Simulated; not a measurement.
Nb3Si: the effect of functional

The system is Nb3Si.

```
Nb Si
1.0
     4.13385    0.00000    0.00000
     0.00000    4.13385    0.00000
     0.00000    0.00000    4.13385
Nb Si
3 1
Direct
  0.50000 0.50000 0.00000
  0.50000 0.00000 0.50000
  0.00000 0.50000 0.50000
  0.00000 0.00000 0.00000
```

The cell isn't the ideal one: volume scaled by 0.94.

Alike in all runs:

* Program: an electronic-structure code
* Task: single point
* Potentials or basis: built-in PAW
* Cutoff: 420 eV (not typed: the program's choice for these potentials)
* k mesh: 6 × 6 × 6
* Occupations: fermi-dirac, width 0.05 eV
* Spin: no spin polarisation

```tsv
functional	pressure (GPa)
LDA	-15.8
PBE	-7.5
PBEsol	?
```

What does the run with functional PBEsol give?

Pressure -12.5 GPa.

Caveats: the PAW data sets come from PBE, with cores solved anew for the run's functional, which leaves a small shift of forces and pressure (some runs).

Wall-clock times with 4 atoms in the input: LDA single point, 1.5 s; PBEsol single point, 1.6 s; PBE single point, 1.6 s. They ran on one thread of Intel Xeon at 2.3 GHz. This isn't a like-for-like benchmark. The hosts were shared, and the program was a development build.
